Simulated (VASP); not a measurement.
The system is TiNCl.

```
Ti Cl N
1.0
     3.25800    0.00000    0.00000
     0.00000    3.93700    0.00000
     0.00000    0.00000    7.80300
Ti Cl N
2 2 2
Direct
  0.50000 0.00000 0.90000
  0.00000 0.50000 0.10000
  0.00000 0.00000 0.67000
  0.50000 0.50000 0.33000
  0.00000 0.00000 0.05000
  0.50000 0.50000 0.95000
```

Base run:

| Quantity | Value |
| --- | --- |
| Program | VASP 6.6.1 |
| Functional | r2SCAN |
| Potentials or basis | VASP PAW PBE potentials, release 64 (Ti_sv, Cl, N) |
| Cutoff | 520 eV |
| k mesh | 8 × 7 × 4 |
| Occupations | fermi-dirac, width 0.05 eV |
| Spin | no spin polarisation |

Its results: band gap on the k mesh 0.92 eV, direct; pressure 0.9 GPa; largest force 0.449 eV/Å.

After a change of settings the same cell gave: band gap on the k mesh 0.68 eV, direct; pressure 2.7 GPa; largest force 0.362 eV/Å. Which change was it?
A. functional from r2SCAN to TPSS
B. functional from r2SCAN to SCAN; further incar settings from ALGO = Normal; EDIFF = 1e-06; NBANDS = 33 to ALGO = Normal; EDIFF = 1e-06
C. functional from r2SCAN to rSCAN; further incar settings from ALGO = Normal; EDIFF = 1e-06; NBANDS = 33 to ALGO = Normal; EDIFF = 1e-07

A.

Caveats: the PAW data sets were made with another functional, which shifts forces and pressure a little.

Wall-clock times with 6 atoms in the input: TPSS band structure, 9.7 min; r2SCAN band structure, 12 min; SCAN band structure, 12 min; rSCAN band structure, 13 min. They ran on one MPI rank of Intel Xeon 6975P-C (Granite Rapids). Launch command: `mpirun -np 1 vasp_std > vasp.out`. This isn't a like-for-like benchmark. The hosts were shared, so the times are rough.
